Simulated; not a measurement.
Runs of the program on ZnO (zincite). Symmetry: P6_3mc, No. 186, hexagonal system. The conventional cell has a = 3.249 Å, b = 3.249 Å, c = 5.206 Å, α = 90.00°, β = 90.00°, γ = 120.00°. Zn (site symmetry 3m) is surrounded by 4 O at 1.97 to 1.98 Å. Around O (site symmetry 3m) lie 4 Zn at 1.97 to 1.98 Å.

```csv
task,level,cell,points for each segment of the path,target pressure (GPa),gap on the mesh (eV),pressure (GPa),relaxed volume (Å³/atom)
band structure,LDA,as given,14,-,0.73,-7.1,-
relaxation of cell and atoms,revPBE+D4,relaxed,-,-,0.85,0.0,11.99
relaxation of cell and atoms,LDA,relaxed to 30 GPa,-,30,1.00,30.0,-
relaxation of cell and atoms,revPBE,relaxed,-,-,0.78,0.0,(b)
relaxation of cell and atoms,revPBE+D3(BJ),relaxed,-,-,(c),0.0,12.08
relaxation of cell and atoms,LDA,relaxed to 20 GPa,-,20,(a),20.0,-
```

Alike in all rows: potentials or basis built-in PAW; no spin polarisation; k mesh 7 × 7 × 4; cutoff (eV) 420; smearing fermi-dirac 0.05 eV.

Task: Fill in the values left out.

Result: (a) 0.95; (b) 12.64; (c) 0.84.

Caveats: the PAW data sets come from PBE, with cores solved anew for the run's functional, which leaves a small shift of forces and pressure; odd divisions of the mesh miss points on the zone boundary, where band edges often lie, so the gap on the mesh can be too wide (some runs); the plane-wave basis is chosen anew once the cell has moved, so the energies of steps on either side of that aren't comparable (some runs); the volume moved by over 15 % (some runs).

Runs at the PBE level aren't shown here.

Wall times with 4 atoms in the input: LDA band structure, 6.5 s; revPBE+D3(BJ) cell relaxation, 11 s; revPBE+D4 cell relaxation, 13 s; revPBE cell relaxation, 15 s; LDA cell relaxation (2 runs), 14 to 16 s each. They ran on 2 threads of Arm Neoverse V1. Launch command: `dft run input.yaml --threads 2 --pin off --max-ram 5632MiB --backend cpu --events-out ev --progress --plain --runs-dir out`. Each time covers all that its run computed. The hosts were shared, and the program was a development build.
